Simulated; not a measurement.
## Ga2AsP: work and stress of cleavage

All numbers below come from DFT PBEsol, scalar-relativistic, plane waves, PAW. The runs took a 420 eV cutoff, a Γ-centred 8×8×2 mesh and Gaussian smearing (0.05 eV). No spin polarisation. Energies are free energies at this smearing, counted from the undisturbed cell; pressure is positive in compression.

The starting cell (as given, not relaxed at this level; it stands at -0.4 GPa, and it needn't be the usual structure):

```
CELL_PARAMETERS angstrom
-1.96511 -3.40367 0.00000
1.96511 -3.40367 0.00000
0.00000 0.00000 19.25179
ATOMIC_POSITIONS crystal
Ga 0.00000 0.00000 0.60296
Ga 0.33333 0.33333 0.93629
Ga 0.66667 0.66667 0.26962
Ga 0.00000 0.00000 0.10789
Ga 0.33333 0.33333 0.44122
Ga 0.66667 0.66667 0.77456
P 0.00000 0.00000 0.23042
P 0.33333 0.33333 0.56375
P 0.66667 0.66667 0.89709
As 0.00000 0.00000 0.73033
As 0.33333 0.33333 0.06367
As 0.66667 0.66667 0.39700
```

The cut lies on the cell's a–b face, a (0 0 -1) plane (indices in the standard cell, whose axes needn't be the Cartesian ones shown) of area 13.38 Å², between layers 2.45 Å apart. Vector c is lengthened by d along the normal with the atoms' Cartesian places fixed: one unrelaxed cut a cell. The traction is positive where the two halves pull on each other.

```
d (Å) energy (J/m²) traction (GPa)
-0.30           0.55           -45.8
-0.15           0.11           -16.4
 0.00           0.00             0.4
 0.25           0.20            13.3
 0.50           0.59            17.0
 0.75           1.02            16.9
 1.00           1.42            14.5
 1.50           2.03             9.8
 2.00           2.40             5.4
 3.00           2.71             1.3
 4.50           2.79             0.2
 6.00           2.80             0.1
```

Task: What are the work of separation and the cleavage stress, and do they fit the universal binding curve?

Result: The energy levels off near W ≈ 2.80 J/m² (the traction is down to 0.1 GPa), the energy of the two unrelaxed faces, 1.40 J/m² each on average. The largest sampled traction is 17.0 GPa at d = 0.50 Å, and a parabola through it and its two neighbours peaks at σ_max ≈ 17.4 GPa, d ≈ 0.61 Å. The curve E = W[1 − (1 + d/ℓ)exp(−d/ℓ)] peaks in traction at d = ℓ with σ_max = W/(eℓ); with 1 J/m² per Å = 10 GPa this W and σ_max give ℓ = 0.59 Å. A parabola through that curve at the same three d peaks at 0.61 Å, against 0.61 Å here, a fair fit. The cut parts unlike faces (Ga and As); in an ionic crystal that makes them polar, and the energy then depends on the thickness of the slab. The opened faces are metallic here, and spin polarisation, left out, could lower W. Real crystals break at far lower stress, because cracks concentrate it, and on the plane of lowest W, which needn't be this one.

The cut is rigid; relaxing the faces lowers these energies and usually the stresses.

The gap closes along the scan, which can put kinks into the curve.

Cost: 12 runs of about 14 core-minutes in all, on Arm Neoverse V1 (shared hosts).